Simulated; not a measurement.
KCl:

```xyz
2
Lattice="3.8392 0.0000 0.0000 0.0000 3.8392 0.0000 0.0000 0.0000 3.8392" Properties=species:S:1:pos:R:3 pbc="T T T"
K     0.0000    0.0000    0.0000
Cl    1.9196    1.9196    1.9196
```

Measurements of this composition are mostly on another form, of space group No. 225.

Base run:

* Program: an electronic-structure code
* Functional: PBEsol
* Potentials or basis: all-electron LAPW, scalar-relativistic
* Cutoff: 125 eV (chosen from the basis error)
* Basis error allowed: 0.001 eV/atom
* k mesh: 7 × 7 × 7
* Occupations: fermi-dirac, width 0.05 eV
* Spin: no spin polarisation

Its results: band gap on the k mesh 4.64 eV, indirect (least direct gap 4.83 eV); pressure -1.4 GPa.

Question: The run is repeated on the same cell with these changes: functional from PBEsol to r2SCAN. What comes out?

Answer: Band gap on the k mesh 5.57 eV, indirect (least direct gap 5.76 eV); pressure -1.1 GPa.

r2SCAN gives the wider gap, since meta-GGAs in the generalised Kohn-Sham scheme recover part of the derivative discontinuity.

Wall times with 2 atoms in the input: PBEsol band structure, 4.9 s; r2SCAN band structure, 6.7 s. They ran on one thread of Arm Neoverse V1. The times give a sense of scale, and aren't a controlled comparison. The hosts were shared, and the program was a development build.
